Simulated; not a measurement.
Runs of the program on Fe. It takes space group P6_3/mmc (No. 194, hexagonal). Conventional cell: a = 2.434 Å, b = 2.434 Å, c = 3.842 Å, α = 90.00°, β = 90.00°, γ = 120.00°. Fe (site symmetry -6m2) is surrounded by 12 Fe at 2.38 to 2.43 Å. This isn't the form of Fe at room conditions, which is bcc.

| task | level | cell | cutoff (eV) | points for each segment of the path | gap on the mesh (eV) | pressure (GPa) | moment (μB) | relaxed volume (Å³/atom) |
| --- | --- | --- | --- | --- | --- | --- | --- | --- |
| single point | PBEsol0 | as given | 420 | - | none | -17.0 | (b) | - |
| band structure | HSE03 | as given | 420 | 4 | none | 63.1 | 5.36 | - |
| single point | r2SCAN0 | as given | 500 | - | none | 67.3 | 5.53 | - |
| band structure | HSEsol | as given | 420 | 4 | none | 54.0 | 5.36 | - |
| relaxation of cell and atoms | HSE03 | relaxed | 420 | - | none | 0.0 | (a) | 13.10 |
| single point | r2SCANh | as given | 500 | - | none | 60.7 | 5.36 | - |
| relaxation of cell and atoms | HSEsol | relaxed | 420 | - | none | 0.0 | 5.53 | 12.02 |

Alike in all rows: potentials or basis built-in PAW; spin collinear, ferromagnetic start; k mesh 6 × 6 × 4; smearing fermi-dirac 0.05 eV; the mesh is coarse, so values aren't converged.

Question: Fill in the values left out.

Answer: (a) 6.15; (b) 0.31.

Caveats: all runs use coarse meshes; the magnetic or orbital state may not be the lowest; the PAW data sets come from PBE, with cores solved anew for the run's functional, which leaves a small shift of forces and pressure; the thresholds are loose for stress (some runs); the pressure on the cell as given is tens of GPa (some runs); the volume moved by over 15 % (some runs); the plane-wave basis is chosen anew once the cell has moved, so the energies of steps on either side of that aren't comparable (some runs); so large a pressure means that the cell lies far from this level's equilibrium, or that cutoff or potentials fall short (some runs).

A gap of «none» marks a metal or a gap under the smearing width.

Wall-clock times with 2 atoms in the input: PBEsol0 single point, 98 s; r2SCANh single point, 2.1 min; r2SCAN0 single point, 3.6 min; HSE03 band structure, 8.2 min; HSEsol band structure, 9.3 min; HSEsol cell relaxation, 13 min; HSE03 cell relaxation, 20 min. They ran on 2 threads of Intel Xeon at 2.5 GHz (Skylake/Cascade Lake). Launch command: `dft run input.yaml --threads 2 --pin off --max-ram 5632MiB --backend cpu --events-out ev --progress --plain --runs-dir out`. The times give a sense of scale, and aren't a controlled comparison. The hosts were shared with other jobs. The program was a development build.
